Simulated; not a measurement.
The following input was run with an electronic-structure code.

```yaml
crystal:
  lattice:
    - [4.0225167189, 0.0, 0.0]
    - [0.002743534, 4.0225157833, 0.0]
    - [0.0, 0.0, 26.3735147928]
  atoms:
    - { symbol: Tl, position: [0.5, 0.5, 0.2843762031] }
    - { symbol: F, position: [0.0, 0.0, 0.2843762031] }
    - { symbol: Tl, position: [0.0, 0.0, 0.3921881016] }
    - { symbol: F, position: [0.5, 0.5, 0.3921881016] }
    - { symbol: Tl, position: [0.5, 0.5, 0.5] }
    - { symbol: F, position: [0.0, 0.0, 0.5] }
    - { symbol: Tl, position: [0.0, 0.0, 0.6078118984] }
    - { symbol: F, position: [0.5, 0.5, 0.6078118984] }
    - { symbol: Tl, position: [0.5, 0.5, 0.7156237969] }
    - { symbol: F, position: [0.0, 0.0, 0.7156237969] }
basis:
  ecutwfc: 420
kpoints:
  mp_grid: { grid: [7, 7, 1] }
hamiltonian:
  xc: pbe
scf:
  occupations: { method: gaussian, width: 0.05 }
output:
  forces: true
  stress: true
  eigenvalues: true
efield:
  axis: 3
  dipole_correction: true
```

It can be run as
```bash
dft run input.yaml --threads 1 --pin off --backend cpu --events-out ev --progress --plain --runs-dir out  # memory cap (--max-ram) not shown
```

Level of theory: DFT PBE, scalar-relativistic, plane waves, PAW.

Part of what the program printed, abridged (final results; tables in files aren't shown):

```
SCF 1 converged in 8 iterations: F = -61265.464765 eV  dr2 = 9.22e-9
SCF converged after 8 iterations
Free energy (F): -61265.464765 eV
Harris-Foulkes:  -61265.464765 eV  (|F-HF|=8.08e-9)
Internal energy: -61265.464765 eV  (E = F + TS)
E sigma→0 (E₀):  -61265.464765 eV
Fermi energy:    1.187849 eV
Dipole field:    D = -0.000001 V/Å  (p = -0.000002 e·Å, saw-weighted, corrected)
Work function:   Φ+ = 4.2585 eV   Φ− = 4.2585 eV
Levels:          The Fermi level and band energies are counted from a zero that moves with the ramp; work functions are not
--- Per-component energies (eV) ---
  E_band       = -767.322507
  E_kinetic    = 2683.300082
  E_local      = -62067.238961  (includes V_loc(G=0)·N_el)
  E_nonlocal   = 1956.523183
  E_hartree    = 29777.192553
  E_xc         = -1554.438877
  E_vxc        = -1221.523382  (∫ρ·V_xc dr)
  E_paw        = -51809.557088  (= ΣΔE_a)
  E_vpaw       = -1672.776859  (= ΣTr[D̂ρ^β])
  E_aug_tail   = 0.010421  (compensation charges beyond the density's cutoff)
  E_efield     = 0.000000  (sawtooth field / dipole correction)
  E_vefield    = 0.000000  (∫n·V_field dr)
  E_ewald      = 19748.743923
  E_smearing   =  0.000000  (= −TS)
--- Forces (eV/Å), atoms counted from 1 ---
  atom   1  Tl     0.00000000     0.00000000    -0.07027912
  atom   2  F      0.00000000     0.00000000     0.25050985
  atom   3  Tl     0.00000000     0.00000000    -0.06287478
  atom   4  F      0.00000000     0.00000000    -0.13952391
  atom   5  Tl     0.00000000     0.00000000    -0.00000113
  atom   6  F      0.00000000     0.00000000     0.00000061
  atom   7  Tl     0.00000000     0.00000000     0.06287310
  atom   8  F      0.00000000     0.00000000     0.13952487
  atom   9  Tl     0.00000000     0.00000000     0.07027823
  atom  10  F      0.00000000     0.00000000    -0.25050932
--- Stress (GPa, compression-positive) ---
       -0.476940      -0.004520       0.000000
       -0.004520      -0.476934       0.000000
        0.000000       0.000000      -0.338279
  P = ⅓ Tr σ = -0.4307 GPa (-4.307 kbar)
--- Band table (eV; the first three rows and the last of 16) ---
  k-point 0: bands = ["-20.7263", "-20.7194", "-20.6396", "-20.1908", "-20.1908", "-9.4958", "-9.4715", "-9.4522", "-9.4283", "-9.4232", "-9.4202", "-9.4186", "-9.4186", "-9.4166", "-9.4054", "-9.4052", "-9.3727", "-9.3724", "-9.3466", "-9.3353", "-9.3099", "-9.3070", "-9.3066", "-9.3054", "-9.2888", "-9.2735", "-9.2703", "-9.2697", "-9.2533", "-9.2482", "-4.6830", "-4.5847", "-4.3579", "-3.9122", "-3.0378", "-2.5486", "-2.4995", "-2.4970", "-2.4133", "-2.4110", "-2.2670", "-2.2650", "-1.9975", "-1.9182", "-1.9180", "-1.9159", "-1.9158", "-1.6107", "-1.4807", "-1.1982", "3.6741", "3.6954", "4.3742", "5.2356", "5.9211", "6.0331", "7.0279", "7.0316", "7.3350", "7.3391"]
  k-point 1: bands = ["-20.7210", "-20.7149", "-20.6359", "-20.1862", "-20.1862", "-9.4780", "-9.4575", "-9.4430", "-9.4295", "-9.4271", "-9.4243", "-9.4125", "-9.4075", "-9.4059", "-9.4058", "-9.4055", "-9.3852", "-9.3819", "-9.3490", "-9.3325", "-9.3293", "-9.3185", "-9.3166", "-9.3030", "-9.2958", "-9.2891", "-9.2868", "-9.2706", "-9.2674", "-9.2562", "-4.7137", "-4.6217", "-4.4043", "-3.9984", "-3.4216", "-2.6628", "-2.4247", "-2.3481", "-2.3319", "-2.2365", "-2.2134", "-2.1139", "-2.0211", "-1.8578", "-1.8576", "-1.7046", "-1.5985", "-1.3723", "-1.3140", "-1.0630", "3.7144", "3.7904", "4.2682", "5.0963", "5.8183", "5.9342", "5.9695", "6.4462", "6.9604", "7.0316"]
  k-point 2: bands = ["-20.7091", "-20.7048", "-20.6276", "-20.1759", "-20.1759", "-9.4519", "-9.4501", "-9.4494", "-9.4393", "-9.4387", "-9.4283", "-9.4122", "-9.4109", "-9.4091", "-9.4037", "-9.3965", "-9.3960", "-9.3755", "-9.3726", "-9.3426", "-9.3415", "-9.3311", "-9.3237", "-9.3093", "-9.3082", "-9.3013", "-9.2993", "-9.2890", "-9.2704", "-9.2688", "-4.7364", "-4.6743", "-4.4940", "-4.1969", "-3.9176", "-2.6218", "-2.2524", "-2.2339", "-2.2021", "-2.1808", "-2.0978", "-1.8831", "-1.8537", "-1.7219", "-1.7217", "-1.2787", "-1.0208", "-0.8384", "-0.7363", "-0.6342", "3.4501", "3.4573", "4.0549", "4.0558", "4.8017", "4.8868", "5.5981", "5.8286", "6.2756", "6.9197"]
  k-point 15: bands = ["-20.6958", "-20.6932", "-20.6177", "-20.1646", "-20.1646", "-9.4899", "-9.4851", "-9.4625", "-9.4619", "-9.4209", "-9.4158", "-9.3895", "-9.3819", "-9.3435", "-9.3330", "-9.3235", "-9.3069", "-9.3044", "-9.2925", "-9.2862", "-9.2828", "-9.2790", "-9.2758", "-9.2755", "-9.2652", "-9.2638", "-9.2624", "-9.2563", "-9.2557", "-9.2527", "-3.7214", "-3.6847", "-3.5095", "-3.3498", "-3.0835", "-3.0475", "-2.8991", "-2.6324", "-2.6160", "-2.4869", "-2.3533", "-2.3427", "-2.3354", "-2.3056", "-2.0572", "-1.8242", "-1.5609", "-1.2613", "-1.0775", "-0.8367", "4.0762", "4.1537", "4.2189", "4.4740", "4.5885", "4.9972", "4.9973", "5.3164", "5.6821", "5.6976"]
```

The calculation finished and met its thresholds.

Spin–orbit coupling is left out, which can shift energies with elements as heavy as these.

Wall time of the runs: PBE cell relaxation (2 atoms), 30 s on one thread of Intel Xeon Platinum 8375C (Ice Lake); PBE single point (10 atoms), 40 s on one thread (processor not recorded). Each time covers all that its run computed. Some hosts were shared, and the program was a development build.
